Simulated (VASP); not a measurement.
Crystal: CaSi2.

```
CELL_PARAMETERS angstrom
3.85000 0.00000 0.00000
-1.92500 3.33420 0.00000
0.00000 0.00000 5.20000
ATOMIC_POSITIONS crystal
Ca 0.00000 0.00000 0.00000
Si 0.33333 0.66667 0.40000
Si 0.66667 0.33333 0.60000
```

Measurements of this composition are mostly on another form, of space group No. 166.

* Program: VASP 6.6.1
* Task: relaxation of cell and atoms
* Functional: PBE
* Potentials or basis: VASP PAW PBE potentials, release 64 (Ca_sv, Si)
* Cutoff: 600 eV
* k mesh: 6 × 6 × 4
* Occupations: gaussian, width 0.1 eV
* Spin: no spin polarisation

At the start: pressure -1.1 GPa; volume 22.25 Å³/atom.

Q: Where does the relaxation end?

A: Over 6 steps the energy falls by 32.0 meV/atom and the volume is 21.65 Å³/atom (-2.7 %); space group P-3m1 (No. 164, to 0.05 Å).

Step by step:
```csv
step,energy change (eV),largest force (eV/Å),pressure (GPa),volume (Å³)
1,0.0000,0.8500,-1.11,66.75
2,-0.0751,0.3253,0.06,65.26
3,-0.0915,0.0582,0.90,64.22
4,-0.0918,0.0118,1.04,64.04
5,-0.0951,0.0052,-0.53,65.39
6,-0.0960,0.0019,-0.05,64.96
```

Final structure:
```
Ca Si
1.0
     3.88913    0.00000    0.00000
    -1.94456    3.36809    0.00000
     0.00000    0.00000    4.95901
Ca Si
1 2
Direct
  0.00000 0.00000 0.00000
  0.33333 0.66667 0.41516
  0.66667 0.33333 0.58484
```

Cost: the PBE cell relaxation behind this (3 atoms in its input) took 2.5 min (wall time) on one MPI rank of Intel Xeon Platinum 8259CL (Skylake/Cascade Lake). Command: `mpirun -np 1 vasp_std > vasp.out`. The host was shared, so the time is rough.
